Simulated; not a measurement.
# A series in volume per atom on Si

Results calculated with an electronic-structure code, not measured. Periodic Kohn-Sham DFT of a crystal at fixed atoms; pressure and stress are positive in compression; the energy is the free energy less that of spherical unpolarised free atoms; site moments are those in the method's own spheres, positive along +z.

Cell of the first row (space group Imma, No. 74):
```
cell vectors (Å)
  -2.2050     2.3201     1.2490
   2.2050    -2.3201     1.2490
   2.2050     2.3201    -1.2490
atoms (fractions of the cell vectors)
Si  0.80700  0.55700  0.25000
Si  0.19300  0.44300  0.75000
```

Settings of every row: method all-electron LAPW; functional PBE; relativity scalar; k mesh 16x16x16; filling fermi-dirac; smearing width 0.05 eV; basis error target 0.5 meV/atom; nucleus gaussian.

Atom start moment: 0 on all atoms.

| row | volume per atom (Å³) | energy less free atoms (eV/atom) | pressure (GPa) |
| --- | --- | --- | --- |
| 1 | 12.78 | -4.9332 | 27.865 |
| 2 | 12.916 | -4.9559 | 25.586 |
| 3 | 13.051 | -4.9766 | 23.418 |
| 4 | 13.323 | -5.0129 | 19.39 |
| 5 | 13.459 | -5.0285 | 17.52 |
| 6 | 13.595 | -5.0426 | 15.739 |
| 7 | 13.731 | -5.0553 | 14.044 |
| 8 | 13.867 | ? | ? |
| 9 | 14.139 | -5.085 | 9.432 |
| 10 | 14.275 | -5.0924 | 8.041 |
| 11 | 14.411 | -5.0987 | 6.718 |

Question: what energy less free atoms and pressure should row 8 give?

Worked fit of energy less free atoms. Take u = (V_r/V)^(2/3) − 1 with V_r = 13.527 Å³ an atom, which is twice the finite (Eulerian) strain; such expansions in the strain, on which the Birch-Murnaghan equation of state is built, carry the rest volume and the bulk modulus. The shown rows have u = 0.0386, 0.03129, 0.02417, 0.01018, 0.00337, -0.00334, -0.00993, -0.02907, -0.03525, -0.04132. Least squares give energy less free atoms = −5.03577 + 2.1079 × u + 14.198 × u² eV/atom; a straight line predicts inner rows, each left out in turn, worse (root mean square 0.0082 against 5.6e-05 eV/atom). The rows lie off it by 0.0001, 0.0000, -0.0001, -0.0001, 0.0000, 0.0001, 0.0000, 0.0000, 0.0000, -0.0001. The withheld row has u = -0.01641, so the fit gives −5.03577 + 2.1079 × (-0.01641) + 14.198 × (-0.01641)² = -5.0665 eV/atom.

The calculation gave -5.0665 eV/atom. The fit meets it to the printed digit.

Worked fit of pressure. Take u = (V_r/V)^(2/3) − 1 with V_r = 13.527 Å³ an atom, which is twice the finite (Eulerian) strain; such expansions in the strain, on which the Birch-Murnaghan equation of state is built, carry the rest volume and the bulk modulus. The shown rows have u = 0.0386, 0.03129, 0.02417, 0.01018, 0.00337, -0.00334, -0.00993, -0.02907, -0.03525, -0.04132. Least squares give pressure = 16.6176 + 265.605 × u + 649.9 × u² + 495 × u³ GPa; a parabola predicts inner rows, each left out in turn, worse (root mean square 0.0074 against 0.0046 GPa). The rows lie off it by -0.002, 0.006, -0.006, 0.001, 0.000, 0.001, 0.000, -0.002, 0.000, 0.001 (root mean square 0.0029 GPa). The withheld row has u = -0.01641, so the fit gives 16.6176 + 265.605 × (-0.01641) + 649.9 × (-0.01641)² + 495 × (-0.01641)³ = 12.432 GPa.

The calculation gave 12.43 GPa. The fit lies 0.002 GPa (0.0095 % of the column's range) above it; its largest miss of a shown row is 0.006 GPa.

Time and hardware: 11 timed runs behind this (inputs of 2 atoms) took 57 to 66 s of wall time each (median 59 s), on one thread of Arm Neoverse V1. Launch command: `dft run input.yaml --threads 1 --pin off --max-ram 3072MiB --backend cpu --events-out ev --progress --plain --runs-dir out`. The hosts were shared, and the program was a development build.
